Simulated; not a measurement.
## ZrSiO4: Ta on a Zr site

Level of theory: PBE, collinear spin where a state has unpaired electrons to hold, scalar-relativistic; plane waves to 420 eV (PAW set soft_2), k-mesh 2×2×2.

The relaxed host crystal (Kohn–Sham gap 4.59 eV over the whole zone):

```xyz
12
Lattice="-3.3388 3.3388 3.0117 3.3388 -3.3388 3.0117 3.3388 3.3388 -3.0117" Properties=species:S:1:pos:R:3 pbc="T T T"
Zr    0.0000    0.0000    0.0000
Zr    0.0000    3.3388    1.5059
Si    0.0000    0.0000    3.0117
Si    3.3388    0.0000    1.5059
O     3.3388    2.1117   -1.0862
O     4.5658    0.0000    0.4196
O     2.1117    0.0000    0.4196
O     0.0000    1.2271    1.9255
O     2.1117    3.3388    1.0862
O     3.3388    1.2271    2.5921
O     3.3388   -1.2271    2.5921
O     1.2271    0.0000    4.0980
```

Supercell of 36 atoms, rows of the matrix [[1,0,1],[0,1,1],[-2,-2,-1]] times the cell vectors; Ta on a Zr site at (0.000, 0.000, 0.000) in fractions of the cell above. Atoms are relaxed at the host's cell; charged cells sit in a uniform background. The cell loses 1 of its 6 Zr, so this is a heavily doped crystal.

Task: How does the lattice relax around the defect, and where do the electrons go?

Result: Distances from the Ta atom (Å), by shell of the perfect crystal:

```
shell  perfect crystal  charge +1  charge 0
  4 O             2.15       2.12      2.15
  4 O             2.28       2.18      2.22
 2 Si             3.01       2.99      2.99
```

```tsv
charge	moment of the cell (μB)	moment on Ta (μB)	gap of the cell on the mesh (eV)	carriers
+1	0.00	0.00	3.34	none in the bands
0	1.00	0.45	0.37	none in the bands
```

On this mesh the host's own supercell has a gap of 4.62 eV.

Formation energy of the neutral defect: 3.76 eV, taking atoms from and to the elements' standard states (no corrections for gases), so it belongs to those chemical potentials alone.

Charge-transition levels, with point-charge and potential-alignment terms: (+1/0) lies 3.47 eV above the valence band top. Lowest charge for a Fermi level at the valence band top: +1, at mid gap: +1, at the conduction band bottom: 0 (among the charges +1, 0). With the Fermi level at the valence band top the state +1 costs 0.29 eV, and 2.59 eV with the Fermi level at mid gap, which lies 2.30 eV above the valence band top; atoms are taken from and to the elements' standard states.

Relaxed cell at charge 0:

```
ZrSiO4 Ta_Zr charge 0
1.0
     0.0000    6.6775    0.0000
     6.6775    0.0000    0.0000
    -3.3388   -3.3388   -9.0352
Ta Zr Si O
1 5 6 24
Direct
  0.0000 0.0000 0.0000
  0.6666 0.6666 0.3333
  0.3334 0.3334 0.6667
  0.7500 0.2500 0.5000
  0.4183 0.9183 0.8365
  0.0817 0.5817 0.1635
  0.1655 0.1655 0.3309
  0.8345 0.8345 0.6691
  0.5000 0.5000 0.0000
  0.2500 0.7500 0.5000
  0.9166 0.4166 0.8331
  0.5834 0.0834 0.1669
  0.7167 0.8967 0.7935
  0.3770 0.5602 0.1205
  0.0421 0.2256 0.4512
  0.3104 0.9937 0.6207
  0.9766 0.6603 0.9531
  0.6439 0.3276 0.2878
  0.3104 0.6270 0.6207
  0.9766 0.2928 0.9531
  0.6439 0.9602 0.2878
  0.4090 0.2256 0.4512
  0.0768 0.8967 0.7935
  0.7435 0.5602 0.1205
  0.7744 0.5910 0.5488
  0.4398 0.2565 0.8795
  0.1033 0.9232 0.2065
  0.3730 0.6896 0.3793
  0.0398 0.3561 0.7122
  0.7072 0.0234 0.0469
  0.0063 0.6896 0.3793
  0.6724 0.3561 0.7122
  0.3397 0.0234 0.0469
  0.1033 0.2833 0.2065
  0.7744 0.9579 0.5488
  0.4398 0.6230 0.8795
```

Caveats: semilocal functionals make gaps too small, which shifts levels too; small supercell, so energies and levels can be off by tenths of an eV; the atoms kept the symmetry of the start, so a distorted state could lie lower.

Run times: 6 of the runs behind this took 3.6 to 67 s of wall time each (median 18 s), on 8 threads of Arm Neoverse V1. Among them: PBE single point (36 atoms), 3.6 s; PBE cell relaxation (12 atoms), 20 s; PBE relaxation (2 runs, 36 atoms), 17 to 35 s each; PBE phonon run, 67 s. Launch command: `dft run input.yaml --threads 8 --pin off --max-ram 16384MiB --backend cpu --events-out ev --progress --plain --runs-dir out`. This isn't a like-for-like benchmark. The machines were shared with other jobs. The program was a development build.
